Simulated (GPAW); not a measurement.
The system is Os.

```
Os
1.0
     2.73410    0.00000    0.00000
    -1.36705    2.36780    0.00000
     0.00000    0.00000    4.31970
Os
2
Direct
  0.66667 0.33333 0.75000
  0.33333 0.66667 0.25000
```

| Item | Value |
| --- | --- |
| Program | GPAW 26.7.0 |
| Task | relaxation of cell and atoms |
| Functional | PBEsol |
| Potentials or basis | PAW data sets generated in the run's folder for this functional |
| Cutoff | 600 eV |
| Basis | pw |
| k mesh | 8 × 8 × 5 |
| Occupations | fermi-dirac, width 0.05 eV |
| Spin | no spin polarisation |

At the start: pressure -5.9 GPa; volume 13.98 Å³/atom.

**Question.** Where does the relaxation end?

**Answer.** Over 3 steps the energy falls by 3.6 meV/atom and the volume is 13.79 Å³/atom (-1.4 %); space group P6_3/mmc (No. 194, to 0.05 Å).

Step by step:
```tsv
step	energy change (eV)	largest force (eV/Å)	pressure (GPa)	volume (Å³)
1	0.0000	0.0000	-5.87	27.96
2	-0.0068	0.0000	-1.28	27.66
3	-0.0071	0.0000	0.02	27.58
```

Final structure:
```yaml
crystal:
  lattice:
    - [2.72129, 0.00000, 0.00000]
    - [-1.36065, 2.35671, 0.00000]
    - [0.00000, 0.00000, 4.29979]
  atoms:
    - { symbol: Os, position: [0.66667, 0.33333, 0.75000] }
    - { symbol: Os, position: [0.33333, 0.66667, 0.25000] }
```

Caveat: the real-space grid changes only in steps as the cell moves.

Cost: the PBEsol cell relaxation behind this (2 atoms in its input) took 49 s on one thread of Arm Neoverse V1. The host was shared with other jobs, which can slow a run.
